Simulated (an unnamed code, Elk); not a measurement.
# CsI: Fourier components of the all-electron density

```xyz
2
Lattice="0.0000 3.9051 3.9051 3.9051 0.0000 3.9051 3.9051 3.9051 0.0000" Properties=species:S:1:pos:R:3 pbc="T T T"
Cs    0.0000    0.0000    0.0000
I     3.9051    3.9051    3.9051
```

Atom numbers follow the list: Cs1, I2.

The cell is the one relaxed in the Materials Project (mp-614603), not relaxed further here; entries there can be hypothetical.

No spin–orbit coupling, which matters for the heavy atoms here.

Method: Elk 11.2.3 with local patches, DFT, PBE, all-electron APW+lo, Dirac cores, scalar-relativistic bands.

The runs use a Γ-centred 6×6×6 k mesh, Fermi–Dirac smearing of 0.0136 eV, R·Kmax = 8 on the mean sphere radius, lmax = 10, no spin polarisation; Elk's stock basis has no local orbital for empty d or f shells, so empty levels can lie too high; the unnamed code's LAPW agrees with Elk's plain run of this crystal within 0.15 eV in the gap (where the two part, Elk's levels and gaps are left out).

|F| is in electrons for the cell listed above (2 atoms), for atoms at rest (no thermal factor, no anomalous dispersion); h k l refer to that cell's reciprocal vectors, one member of each set of equal d and |F|.

```csv
h k l,count,d (Å),sin θ/λ (1/Å),F modulus (e)
0 1 0,8,4.5092,0.111,1.31
1 0 1,6,3.9051,0.128,96.28
2 1 1,12,2.7613,0.181,88.77
1 0 2,24,2.3549,0.212,1.59
0 2 0,8,2.2546,0.222,?
0 2 2,6,1.9525,0.256,79.34
2 -1 0,24,1.7918,0.279,1.33
2 1 -1,24,1.7464,0.286,?
1 1 -2,24,1.5942,0.314,73.18
3 0 0,8,1.5031,0.333,1.20
3 2 0,24,1.5031,0.333,1.19
2 -2 0,12,1.3807,0.362,68.60
1 -1 3,48,1.3202,0.379,1.16
1 1 4,24,1.3017,0.384,66.66
0 3 3,6,1.3017,0.384,66.66
1 4 3,24,1.2349,0.405,64.90
0 4 1,24,1.1910,0.420,1.18
2 4 4,24,1.1774,0.425,63.28
0 0 4,8,1.1273,0.444,?
3 0 -2,24,1.0936,0.457,1.21
```

Problem. Fill in the row 0 2 0.

Solution. |F| = 83.41 e.

Problem. Fill in the row 2 1 -1.

Solution. |F| = 75.99 e.

Problem. Fill in the row 0 0 4.

Solution. |F| = 61.77 e.

Problem. What is F(000)?

Solution. The number of electrons in the cell, 108.

Wall times with 2 atoms in the input: unnamed code, 11 s, on one thread (processor not recorded). The unnamed code was a development build.
